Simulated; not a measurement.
## MgBr2: tuning preconditioner

Input of the first run (preconditioner auto); the others differ in this setting and in those tied to it:

Contents of input.yaml:

```yaml
crystal:
  lattice:
    - [3.8100013907, 0.0, 0.0]
    - [-1.9050006954, 3.2995579928, 0.0]
    - [0.0, 0.0, 24.39]
  atoms:
    - { symbol: Br, position: [0.6666666667, 0.3333333334, 0.307503075] }
    - { symbol: Mg, position: [0.0, 0.0, 0.3716687167] }
    - { symbol: Br, position: [0.3333333333, 0.6666666666, 0.4358343583] }
    - { symbol: Br, position: [0.6666666667, 0.3333333334, 0.5641656417] }
    - { symbol: Mg, position: [0.0, 0.0, 0.6283312833] }
    - { symbol: Br, position: [0.3333333333, 0.6666666666, 0.692496925] }
  periodic: [true, true, false]
hamiltonian:
  xc: r2scan
  pseudopotentials: { kind: paw }
kpoints:
  mp_grid: { grid: [6, 6, 1] }
scf:
  occupations: { method: fermi_dirac, width: 0.1 }
  mixing: { preconditioner: auto }
output:
  forces: true
  eigenvalues: true
```

Potentials or basis: built-in PAW.

Command:

```console
$ dft run input.yaml --threads 32 --pin off --max-ram 65536MiB --backend cpu --events-out ev --progress --plain --runs-dir out
```

Hardware: 32 threads of Arm Neoverse N1.

```
preconditioner  energy less the last converged row (meV/atom)  SCF cycles  wall time (s)  peak memory (GiB)
          auto                                           0.00           7            2.5                2.1
          none                                           0.00           8            2.5                2.2
        kerker                                           0.00          12            3.4                2.2
    kerker_dos                                           0.00           8            2.5                2.2
         resta                                           0.00           7            2.5                2.2
  local_kerker                                           0.00           9            2.6                2.2
          ldos                                           0.00           8            2.7                2.2
```

Fastest here: resta (2.5 s), level within noise with auto, none, kerker_dos, local_kerker, ldos; slowest of those that converged: kerker (3.4 s). These are single runs, one after another on one machine, so differences under about a fifth mean little.
